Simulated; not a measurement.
## A plane-wave run on In2Au

input.yaml

```yaml
crystal:
  lattice:
    - [0.0, 3.281006, 3.281006]
    - [3.281006, 0.0, 3.281006]
    - [3.281006, 3.281006, 0.0]
  atoms:
    - { symbol: Au, position: [0.0, 0.0, 0.0] }
    - { symbol: In, position: [0.25, 0.25, 0.25] }
    - { symbol: In, position: [0.75, 0.75, 0.75] }
  symmetry: { tolerance: 0.0003 }
kpoints:
  mp_grid: { grid: [9, 9, 9], shift: [0, 0, 0] }
  band_path:
    path:
      - [0.0, 0.0, 0.0]
      - [0.5, 0.0, 0.5]
      - [0.625, 0.25, 0.625]
      - [0.375, 0.375, 0.75]
      - [0.0, 0.0, 0.0]
      - [0.5, 0.5, 0.5]
      - [0.5, 0.25, 0.75]
      - [0.5, 0.0, 0.5]
    npoints: 8
magnetization:
  spin_polarized: false
scf:
  occupations: { method: fermi_dirac, width: 0.1103 }
  lower_state_search: "off"
  max_iter: 200
hamiltonian:
  pseudopotentials: { kind: paw }
  xc: pbe
basis:
  ecutwfc: 420
  fft_grid_basis: typed
output:
  forces: true
  stress: true
  eigenvalues: true
  bader: true
  populations: true
  elf: true
  write_potential: true
  volumetric_format: npy
  dos:
    e_range: [-12, 8]
    de: 0.05
    projected: { site_lists: { Au: [Au], In: [In] } }
checkpoint:
  read: saved_state
```

The saved state is an earlier solution for the same cell, perhaps on another mesh. 

Parts of the output:

```
Pseudopotentials: kind: paw
Pseudopotential: Au, paw, valence charge 19, recommended cutoff 420 eV (normal), Au.paw
Pseudopotential: In, paw, valence charge 13, recommended cutoff 420 eV (normal), In.paw
Functional definition: PBE
  exchange = pbe_x(kappa = kappa, mu = beta*pi^2/3)
  correlation = pbe_c(beta = beta)
Crystal: 3 atoms, lattice volume = 70.640 Å³
Basis set: ecut = 420 eV, 1411 PW (Γ), exchange–correlation on 64×64×64 points (8 copies of the dense FFT grid, shifted against one another)
Bands: 27, of which v1, the nominal top of the filled ones, is band 23 counted from 1 (22 counted from 0)
Symmetry: 48 space group operations
Space group: Fm-3m (ITA 225), of the structure as read, at distance tolerance 1.2e-3 Å
k-points: 35 of 729
Initial density: read from a saved state, or passed on in memory by an earlier SCF of this step, an earlier step, the calling program or the single point that the run made first
Functional: x = pbe(κ = 0.804, μ = 0.2195), c = pbe(β = 0.0667)
SCF iter   1: F=—  Δρ=8.67e-4  dr2=6.27e-4
SCF iter   2: F=—  Δρ=4.31e-4  dr2=2.09e-4
SCF iter   3: F=—  Δρ=2.05e-4  dr2=7.68e-5
SCF iter   4: F=—  Δρ=7.29e-5  dr2=5.15e-6
SCF iter   5: F=—  Δρ=2.51e-5  dr2=5.76e-7
SCF iter   6: F=-24345.7277 eV  Δρ=9.63e-6  dr2=6.14e-8
Free energy (F): -24345.7277 eV
Harris-Foulkes:  -24345.7277 eV  (|F-HF|=3.07e-7)
Internal energy: -24345.6890 eV  (E = F + TS)
E sigma→0 (E₀):  -24345.7084 eV
Entropy (-TS):   -0.0387 eV (-12.891 meV/atom)
Fermi energy:    12.5860 eV
--- Stress (GPa, compression-positive) ---
        3.6972       0.0000       0.0000
        0.0000       3.6972       0.0000
        0.0000       0.0000       3.6972
  P = ⅓ Tr σ = 3.6972 GPa (36.972 kbar)
--- Löwdin populations: 3 sites ---
  site symbol       q [e]
     0     Au     18.3936
     1     In     13.2265
     2     In     13.2265
  spilling = 0.0034 (of n_electrons = 45.0000)
```

Origin: a database entry at a rescaled volume.

The run behind this (3 atoms in its input) took 23 s of wall time on one thread (processor not recorded). The program was a development build.
